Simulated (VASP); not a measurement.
Runs of VASP 6.6.1 on Mg3Fe. It takes space group Pmm2 (No. 25, orthorhombic). The conventional cell has a = 2.933 Å, b = 4.670 Å, c = 5.149 Å, α = 90.00°, β = 90.00°, γ = 90.00°. Fe (site symmetry mm2) has 10 Mg at 2.80 to 2.98 Å and 2 Fe at 2.93 Å as nearest neighbours. Mg (site symmetry mm2) has 10 Mg at 2.80 to 3.13 Å and 2 Fe at 2.80 Å as nearest neighbours. Around Mg (site symmetry mm2) lie 8 Mg at 2.80 to 3.13 Å and 4 Fe at 2.88 Å. Around Mg (site symmetry mm2) lie 8 Mg at 2.93 Å and 4 Fe at 2.94 to 2.98 Å. The cell comes from a database or a generator and needn't be the stable form of this composition.

| level | U | gap on the mesh (eV) | pressure (GPa) | moment (μB) | relaxed volume (Å³/atom) | largest force (eV/Å) |
| --- | --- | --- | --- | --- | --- | --- |
| PBE+U | Fe d U = 6 eV | none | 0.0 | 3.10 | (b) | 0.01 |
| PBE+U | Fe d U = 8 eV | none | 0.0 | 3.04 | 20.54 | 0.01 |
| PBE+U | Fe d U = 2 eV | none | 0.0 | 2.84 | (a) | 0.01 |
| PBE+U | Fe d U = 4 eV | none | 0.0 | 3.39 | 20.48 | 0.01 |
| PBE+U | Fe d U = 3 eV | none | 0.0 | 2.95 | 19.83 | 0.01 |
| PBE | - | none | 0.0 | 2.43 | 18.63 | 0.01 |
| PBE+U | Fe d U = 5 eV | none | 0.0 | 2.99 | 20.41 | 0.01 |

Alike in all rows: task relaxation of cell and atoms; potentials or basis VASP PAW PBE potentials, release 64 (Fe, Mg); spin collinear, ferromagnetic start; cell relaxed; k mesh 7 × 5 × 4; cutoff (eV) 600; smearing fermi-dirac 0.05 eV.

Problem. Estimate the missing entries.

Solution. (a) 19.46; (b) 20.33.

Caveats: the U is typed as a test and isn't derived for this compound (some runs); the volume moved by over 15 % at a fixed basis, so the end points are rough (some runs).

A gap of «none» marks a metal or a gap under the smearing width.

Wall times with 4 atoms in the input: PBE cell relaxation, 8 min; PBE+U cell relaxation (6 runs), 9.2 to 34 min each. They ran on one MPI rank of Intel Xeon Platinum 8375C (Ice Lake). Launch command: `mpirun -np 1 vasp_std > vasp.out`. The times give a sense of scale, and aren't a controlled comparison. The hosts were shared with other jobs, which can slow a run.
